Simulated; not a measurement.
Crystal: Te2Pd (Merenskyite).

```
Te Pd
1.0
     4.03650    0.00000    0.00000
    -2.01825    3.49571    0.00000
     0.00000    0.00000    5.12620
Te Pd
2 1
Direct
  0.66667 0.33333 0.75000
  0.33333 0.66667 0.25000
  0.00000 0.00000 0.00000
```

* Program: an electronic-structure code
* Task: relaxation of cell and atoms
* Functional: HISS
* Potentials or basis: built-in PAW
* Cutoff: 420 eV (not typed: the program's choice for these potentials)
* k mesh: 4 × 4 × 3
* Occupations: fermi-dirac, width 0.05 eV
* Spin: no spin polarisation

At the start: volume 24.11 Å³/atom.

Question: Where does the relaxation end?

Answer: It ends after 5 steps and the volume is 25.00 Å³/atom (+3.7 %); space group P-3m1 (No. 164, to 0.05 Å).

The path:
```tsv
step	energy change (eV)	largest force (eV/Å)	volume (Å³)
1	0.0000	0.2626	72.33
2	-0.0233	0.0535	75.17
3	-0.0237	0.0104	75.04
4	-0.0237	0.0002	75.00
5	-0.0247	0.0001	75.00
```

Final structure:
```
CELL_PARAMETERS angstrom
4.07488 0.00000 0.00000
-2.03744 3.52895 0.00000
0.00000 0.00000 5.21585
ATOMIC_POSITIONS crystal
Te 0.66667 0.33333 0.75097
Te 0.33333 0.66667 0.24903
Pd 0.00000 0.00000 0.00000
```

Caveat: the k mesh is coarse (spacing up to 0.45 Å⁻¹), so the values aren't converged, least of all with exact exchange; the plane-wave basis is chosen anew once the cell has moved, so the energies of steps on either side of that aren't comparable; the PAW data sets come from PBE, with cores solved anew for the run's functional, which leaves a small shift of forces and pressure.

The HISS cell relaxation behind this (3 atoms in its input) took 88 s (wall time) on 2 threads of Intel Xeon Platinum 8581C (Emerald Rapids), with a peak memory of 1.4 GiB. Launch command: `dft run input.yaml --threads 2 --pin off --max-ram 5632MiB --backend cpu --events-out ev --progress --plain --runs-dir out`. The host was shared, so the time is rough. The program was a development build.
